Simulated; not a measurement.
**Li₇NbO₆ — ⁹³Nb NMR of the central transition**

Cell: a Materials Project structure (computed, not necessarily an observed phase), atoms as given.

Space group R3:H (No. 146); a = 5.6103, c = 14.7742 Å, γ = 120.00°.

```
site  Wyckoff  site symmetry       x       y       z
 Li1       9b              1  0.6762  0.7220  0.4476
 Li2       9b              1  0.9372  0.6206  0.5521
 Li4       3a             3.  0.0000  0.0000  0.6546
  Nb       3a             3.  0.0000  0.0000  0.0002
  O9       9b              1  0.6460  0.7005  0.5848
 O10       9b              1  0.9615  0.6189  0.4142
```

One atom of each set is listed; the run and its k-mesh use a cell of 14 atoms with edges of 5.89, 5.89, 5.89 Å.

All values are calculated (DFT, r2SCAN, plane waves and PAW, scalar-relativistic, 500 eV cutoff, Γ-centred 5×5×5 k-points, Fermi–Dirac smearing 0.02 eV), not measured.

⁹³Nb has I = 9/2 and Q = -320.0 mb (Pyykkö 2018); at 23.5 T its Larmor frequency is ν₀ = 245.6 MHz (from the bare nuclear moment; shielding lowers the observed one by a per cent or two). Only the quadrupole interaction is simulated: positions count from each site's isotropic chemical shift, and J coupling is left out, as are shift anisotropy and dipolar coupling, which fast spinning averages.

(1) What does the ⁹³Nb spectrum (fast magic-angle spinning) show for each site?

## Answers

(1) 

```
site         first shell  C_Q (MHz)     η  P_Q (MHz)  δ_QIS (ppm)  breadth (kHz)
  Nb  6 O at 2.02–2.06 Å       16.0  0.00       16.0        -5.91           3.11
```

δ_QIS = −(ν_Q²/30ν₀²)[I(I+1) − 3/4](1 + η²/3) × 10⁶ ppm with ν_Q = 3|C_Q|/[2I(2I−1)]; it falls as 1/B₀² in ppm, and the breadth as 1/B₀ in kHz.

An axis of threefold or higher order runs through Nb, so V_zz lies along it and η is zero.

At this cell the r2SCAN pressure is -6 GPa, so with r2SCAN the cell would shrink if it were relaxed. The entry's cell may itself be off. The largest force is 0.5 eV/Å, so the atoms aren't at the calculated equilibrium and relaxing them would move these values. Without spin–orbit coupling (the program notes it for Nb) the gradients can shift by some per cent, and by up to a factor of two, as the program warns.

The run took 32 s of wall time (32 s of CPU time) and 0.86 GiB at its peak, on 1 thread of Intel Xeon 6975P-C (Granite Rapids) (x86_64; 16 cores open to the job, memory cap 2.5 GiB, no GPU), a shared host with a load of 1.1 a core.
